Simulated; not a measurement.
Mg5Se:

```xyz
6
Lattice="5.4205 -1.7205 0.0000 5.4205 1.7205 0.0000 -2.3905 0.0000 7.5514" Properties=species:S:1:pos:R:3 pbc="T T T"
Se    4.6410    0.0000    5.3126
Mg    1.4222    0.0000    5.0820
Mg    9.2141    0.0000    3.4314
Mg    6.4239    0.0000    2.2025
Mg    3.4319    0.0000    0.7904
Mg   -1.9870    0.0000    7.0939
```

The cell comes from a database or a generator and needn't be the stable form of this composition.

Base run:

| Quantity | Value |
| --- | --- |
| Program | unnamed code |
| Functional | r2SCAN |
| Potentials or basis | built-in PAW |
| Cutoff | 500 eV (not typed: the program's choice for these potentials) |
| k mesh | 8 × 8 × 4 |
| Occupations | fermi-dirac, width 0.05 eV |
| Spin | no spin polarisation |

Its results: band gap on the k mesh none (metal or under the smearing width); pressure -0.8 GPa; largest force 0.172 eV/Å.

The run is repeated on the same cell with these changes: functional from r2SCAN to LDA; cutoff from 500 eV (not typed: the program's choice for these potentials) to 420 eV (not typed: the program's choice for these potentials). What comes out?

Band gap on the k mesh none (metal or under the smearing width); pressure -2.3 GPa; largest force 0.165 eV/Å.

Caveats: the PAW data sets come from PBE, with cores solved anew for the run's functional, which leaves a small shift of forces and pressure.

Wall times with 6 atoms in the input: LDA band structure, 73 s; r2SCAN band structure, 1.8 min. They ran on 2 threads of Arm Neoverse V2. Launch command: `dft run input.yaml --threads 2 --pin off --max-ram 5632MiB --backend cpu --events-out ev --progress --plain --runs-dir out`. Each time covers all that its run computed. The hosts were shared, and the program was a development build.
